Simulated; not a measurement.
TiPd: the effect of functional

Crystal: TiPd.

```
CELL_PARAMETERS angstrom
2.86991 0.00000 0.00000
0.00000 2.86991 0.00000
0.00000 0.00000 3.94158
ATOMIC_POSITIONS crystal
Pd 0.50000 0.50000 0.50000
Ti 0.00000 0.00000 0.00000
```

The cell comes from a database or a generator and needn't be the stable form of this composition.

The cell isn't the ideal one: volume scaled by 1.06.

Alike in all runs:

| Property | Result |
| --- | --- |
| Program | unnamed code |
| Task | single point |
| Potentials or basis | all-electron LAPW, scalar-relativistic |
| Basis error allowed | 0.001 eV/atom |
| k mesh | 9 × 9 × 7 |
| Occupations | fermi-dirac, width 0.05 eV |
| Spin | no spin polarisation |

Problem. One run gave: pressure -12.0 GPa. Which functional did it use?
A. PBEsol
B. LDA
C. r2SCAN

Solution. A.

```tsv
functional	cutoff	pressure (GPa)
LDA	242 eV (chosen from the basis error)	-16.6
PBEsol	243 eV (chosen from the basis error)	-12.0
r2SCAN	243 eV (chosen from the basis error)	-8.8
```

Wall times with 2 atoms in the input: LDA single point, 19 s; r2SCAN single point, 25 s; PBEsol single point, 30 s. They ran on one thread of Intel Xeon at 2.7 GHz. The times give a sense of scale, and aren't a controlled comparison. The hosts were shared, so the times are rough. The program was a development build.
